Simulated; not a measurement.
# InP with Zn replacing In: Gradients around a point defect

Defect: Zn replacing In, cell charge -1, 54 atoms; a supercell of InP (zinc blende type, F-43m) built from a structure deposited in the COD, with the ions relaxed around the defect (PBE).

Space group F-43m (No. 216); a = 17.6061 Å.

```csv
site,Wyckoff,site symmetry,x,y,z
Zn,4a,-43m,0.0000,0.0000,0.0000
In2,48h,..m,0.1646,0.9982,0.1646
In5,16e,.3m,0.3329,0.8329,0.1671
In9,16e,.3m,0.6665,0.6665,0.3335
In15,24f,2.mm,0.5000,0.6671,0.5000
P28,16e,.3m,0.0784,0.9216,0.0784
P29,24g,2.mm,0.2500,0.9175,0.2500
P33,48h,..m,0.5834,0.7505,0.4166
P41,16e,.3m,0.4166,0.5834,0.4166
P54,4c,-43m,0.7500,0.2500,0.7500
```

One atom of each set is listed; the run and its k-mesh use a cell of 54 atoms with edges of 12.45, 12.45, 12.45 Å.

Level of theory: DFT, PBE, plane waves and PAW (field gradients read without the response of the frozen cores, which leaves them typically 4 to 6 % off), scalar-relativistic, 420 eV cutoff, Γ-centred 3×3×3 k-points, Fermi–Dirac smearing 0.01 eV, cell charge -1.

Conventions: |V_zz| ≥ |V_yy| ≥ |V_xx|, η = (V_xx − V_yy)/V_zz, C_Q = eQV_zz/h.

Moments used: Q(67Zn) = 122.0 mb; Q(115In) = 772.0 mb. A dash for C_Q marks nuclei without such a moment.

Q: List the sites by distance from the defect with their parameters.

A: The run is not spin-polarised.

| site | atoms alike | distance (Å) | V_zz (10²¹ V/m²) | η | C_Q (MHz) |
| --- | --- | --- | --- | --- | --- |
| Zn | 1 | 0.00 | 0.00 | – | 0 |
| P28 | 4 | 2.39 | -2.36 | 0.00 | – |
| In2 | 12 | 4.10 | -2.98 | 0.22 | -55.6 |
| P33 | 12 | 4.86 | -0.26 | 0.85 | – |
| In15 | 6 | 5.86 | 0.48 | 0.84 | 9.00 |
| P29 | 6 | 6.39 | -0.22 | 0.26 | – |
| In9 | 4 | 7.19 | 0.26 | 0.00 | 4.87 |
| In5 | 4 | 7.19 | 0.71 | 0.00 | 13.2 |
| P41 | 4 | 7.62 | -0.034 | 0.00 | – |
| P54 | 1 | 7.62 | 0.00 | – | – |

In the pure host every site is cubic and has no gradient, so all of these come from the defect and its images; values under about 0.05 can also be noise of the relaxation.

The impurity has 4 P at 2.39 Å.

The defect repeats with the cell of 54 atoms, so it feels its images. P29, In9, In5, P41 and P54 lie about as near to a second image as to the first, so V_zz and η there (zeros too) aren't those beside a lone defect. The relaxation keeps the site symmetry -43m of the start, so the impurity can't leave its site; a start off the site could end lower. A uniform background compensates the cell's charge. Without spin–orbit coupling (the program notes it for In) the gradients can shift by some per cent, and by up to a factor of two as the program warns. With a gap of 0.7 eV on this mesh, small gradients can still move by 0.1 × 10²¹ V/m² or more as the k-mesh gets denser.

Cost: the run behind this (54 atoms in its input) took 9.6 min (wall time) on 4 threads of Arm Neoverse N1, with a peak memory of 6.5 GiB. Command: `dft run input.yaml --threads 4 --pin off --max-ram 8192MiB --backend cpu --events-out ev --progress --plain --runs-dir out`. The machine was shared with other jobs. The program was a development build.
